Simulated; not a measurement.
**Ti$_{2}$O: why energy differences converge before total energies**

Theory: DFT PBE, scalar-relativistic, plane waves, PAW.

```
CELL_PARAMETERS angstrom
2.91940 0.00000 0.00000
-1.45970 2.52827 0.00000
0.00000 0.00000 4.71300
ATOMIC_POSITIONS crystal
Ti 0.66667 0.33333 0.27874
Ti 0.33333 0.66667 0.72126
O 0.00000 0.00000 0.00000
```

- Γ-centred k-mesh: 18×18×10
- occupation rule: Gaussian smearing, 0.1 eV
- spin treatment: unpolarised

A second cell has all atoms moved and the lattice slightly strained:

```yaml
crystal:
  lattice:
    - [2.94328, 0.02011, -0.04661]
    - [-1.45422, 2.53338, 0.03888]
    - [-0.07524, 0.02903, 4.70725]
  atoms:
    - { symbol: Ti, position: [0.67555, 0.33483, 0.28285] }
    - { symbol: Ti, position: [0.32495, 0.66150, 0.71020] }
    - { symbol: O, position: [0.00146, 0.98410, 0.99723] }
```

It ran on a 12×12×6 mesh, another than the first cell's, which shifts the difference by nearly the same amount at every cutoff. Both were run at several values of the cutoff; energies per atom at zero smearing, errors against the largest value (600 eV), which isn't proved converged itself.

```tsv
cutoff	error, first cell (meV)	error, second cell (meV)
200 eV	5540.52	5583.59
250 eV	1308.88	1314.84
300 eV	246.82	244.40
350 eV	36.97	36.95
420 eV	3.24	3.27
```

**Question.** At the largest value the second cell lies 38.81 meV/atom above the first. What is the error of that difference at each value, and where does each quantity come within 1 meV/atom?

**Answer.** The error of the difference is the second cell's error less the first's:
```csv
cutoff,difference (meV),its error (meV)
200 eV,81.87,43.06
250 eV,44.76,5.96
300 eV,36.39,-2.42
350 eV,38.78,-0.02
420 eV,38.84,0.03
```

No value below the largest brings the first cell's total energy within 1 meV/atom, while the difference is there from 350 eV on. Most of the error cancels, by a factor of about 129 in the median. A missing short wave mostly misdescribes the region near each nucleus, which both cells share; what doesn't cancel comes largely from the change of volume and bonding.

Time and hardware: 12 timed runs behind this (PBE single point; inputs of 3 atoms) needed 11 to 66 s of wall time each (median 21 s), on one thread of Arm Neoverse V1 or Intel Xeon at 2.5 GHz (Skylake/Cascade Lake). Launch command: `dft run input.yaml --threads 1 --pin off --max-ram 2560MiB --backend cpu --events-out ev --progress --plain --runs-dir out`. The hosts were shared, and the program was a development build.
